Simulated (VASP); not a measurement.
Crystal: La3AlN.

```
La Al N
1.0
     5.09752    0.00000    0.00000
     0.00000    5.09752    0.00000
     0.00000    0.00000    5.09752
La Al N
3 1 1
Direct
  0.50000 0.00000 0.50000
  0.00000 0.50000 0.50000
  0.50000 0.50000 0.00000
  0.00000 0.00000 0.00000
  0.50000 0.50000 0.50000
```

The cell comes from a database or a generator and needn't be the stable form of this composition.

```yaml
Program: VASP 6.6.1
Task: single point
Functional: PBEsol
Potentials_or_basis: VASP PAW PBE potentials, release 64 (La, Al, N)
Cutoff: 520 eV
k_mesh: 5 × 5 × 5
Occupations: fermi-dirac, width 0.05 eV
Spin: no spin polarisation
```

On this cell: pressure -2.7 GPa; largest force zero by symmetry; band gap on the k mesh none (metal or under the smearing width).

The same run follows on a disturbed copy (atoms moved at random, drawn with an rms of 0.05 Å):

```
La Al N
1.0
     5.09752    0.00000    0.00000
     0.00000    5.09752    0.00000
     0.00000    0.00000    5.09752
La Al N
3 1 1
Cartesian
  2.5427 0.0048 2.5359
  0.0001 2.5424 2.5869
  2.5703 2.4880 -0.0074
  -0.0282 0.0153 0.0318
  2.5653 2.6141 2.5299
```

Task: What changes?

Result: The energy (extrapolated to zero smearing) moves by +5.7 meV/atom; pressure -2.6 GPa; largest force 0.371 eV/Å; band gap on the k mesh none (metal or under the smearing width).

Forces on the atoms (eV/Å):
```
La   0.017 -0.078 -0.009
La   0.043  0.158 -0.148
La  -0.060  0.294  0.102
Al   0.062 -0.027 -0.057
N   -0.062 -0.348  0.113
```

Stress tensor (GPa, compression positive):
```
-2.62 -0.03 -0.02
-0.03 -2.58 -0.02
-0.02 -0.02 -2.71
```

Caveats: the PAW data sets were made with another functional, which shifts forces and pressure a little.

Timing: of two timed runs behind this (PBEsol single point; inputs of 5 atoms), the shorter needed 79 s of wall time and the longer 4.3 min, on 2 MPI ranks of Intel Xeon Platinum 8375C (Ice Lake). Launch command: `mpirun -np 2 vasp_std > vasp.out`. The hosts were shared with other jobs, which can slow a run.
